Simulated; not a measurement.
Level of theory: DFT PBE, scalar-relativistic, plane waves, PAW. All cells share a 420 eV cutoff and Γ-centred k meshes spaced at most about 0.3 Å⁻¹ (about 0.25 or finer for metals, 2π included). No spin polarisation.

These are static total energies at zero pressure.

Compare these two cells of AlV2C, each relaxed at this level.

1.

```cif
data_structure
_symmetry_space_group_name_H-M 'P6_3/mmc'
_symmetry_Int_Tables_number 194
_cell_length_a 2.9047
_cell_length_b 2.9047
_cell_length_c 13.1296
_cell_angle_alpha 90.000
_cell_angle_beta 90.000
_cell_angle_gamma 120.000
_cell_volume 95.94
loop_
_atom_site_label
_atom_site_type_symbol
_atom_site_symmetry_multiplicity
_atom_site_Wyckoff_symbol
_atom_site_fract_x
_atom_site_fract_y
_atom_site_fract_z
_atom_site_occupancy
Al1 Al 2 c 0.33333 0.66667 0.25000 1
V1 V 4 f 0.33333 0.66667 0.58538 1
C1 C 2 a 0.00000 0.00000 0.00000 1
```

2.

```cif
data_structure
_symmetry_space_group_name_H-M 'P6/mmm'
_symmetry_Int_Tables_number 191
_cell_length_a 3.9640
_cell_length_b 3.9640
_cell_length_c 3.8440
_cell_angle_alpha 90.000
_cell_angle_beta 90.000
_cell_angle_gamma 120.000
_cell_volume 52.31
loop_
_atom_site_label
_atom_site_type_symbol
_atom_site_symmetry_multiplicity
_atom_site_Wyckoff_symbol
_atom_site_fract_x
_atom_site_fract_y
_atom_site_fract_z
_atom_site_occupancy
Al1 Al 1 b 0.00000 0.00000 0.50000 1
V1 V 2 c 0.33333 0.66667 0.00000 1
C1 C 1 a 0.00000 0.00000 0.00000 1
```

Question: Which form is favoured at zero pressure, and by what margin per atom?

Answer: Cell 1 is lower, by 1.06 eV/atom. Cell 1 has the MAX phase (211) type, space group P6_3/mmc (No. 194), 12.0 Å³/atom and no gap on its mesh; cell 2 has space group P6/mmm (No. 191), 13.1 Å³/atom and no gap. Counting Al or V atoms around C (for each partner element, those within 1.25 times its shortest distance or 1.15 times the sum of covalent radii, where it is the nearest in units of that sum or under 1.3), cell 1 has C 6 and cell 2 has C 8. The denser one is the lower, and pressure would at first widen the difference. Origin: cell 1, reached from a Materials Project cell; cell 2, invented.

Cells relaxed within their symmetry can be saddle points.
